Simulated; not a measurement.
The system is CaSb2.

```
CELL_PARAMETERS angstrom
4.69673 0.00000 0.00000
0.00000 4.27080 0.00000
-2.02930 0.00000 8.76930
ATOMIC_POSITIONS crystal
Sb 0.95001 0.75000 0.38303
Sb 0.04999 0.25000 0.61697
Sb 0.19961 0.75000 0.98053
Sb 0.80039 0.25000 0.01947
Ca 0.59071 0.75000 0.71222
Ca 0.40929 0.25000 0.28778
```

The cell is a database's computed one.

Base run:

```yaml
Program: an electronic-structure code
Functional: LDA
Potentials_or_basis: built-in PAW
Cutoff: 420 eV
Density_cutoff: 1680 eV
k_mesh: 6 × 6 × 3
Occupations: fermi-dirac, width 0.05 eV
Spin: no spin polarisation
```

Its results: band gap on the k mesh none (metal or under the smearing width); pressure -3.5 GPa; largest force 0.180 eV/Å.

Problem. After a change of settings the same cell gave: band gap on the k mesh none (metal or under the smearing width); pressure -0.3 GPa; largest force 0.103 eV/Å. Which change was it?
A. functional from LDA to PBEsol
B. functional from LDA to BLYP
C. k mesh from 6 × 6 × 3 to 5 × 5 × 3; spin from no spin polarisation to spin-orbit coupling, no magnetisation; potential files from those of the base run to others of the same set
D. functional from LDA to r2SCAN; cutoff from 420 eV to 500 eV; density cutoff from 1680 eV to 2000 eV

Solution. D.

Caveats: the PAW data sets come from PBE, with cores solved anew for the run's functional, which leaves a small shift of forces and pressure.

Not every run made on this cell is shown here.

Time and hardware: 6 timed runs behind this (inputs of 6 atoms) took 13 s to 11 min of wall time each (median 32 s), on 1 to 2 threads of various AMD EPYC and Intel Xeon processors. Among them: LDA band structure, 13 s on 2 threads; PBEsol band structure with spin-orbit coupling, 11 min on one thread. Each time covers all that its run computed. The hosts were shared, and the program was a development build.
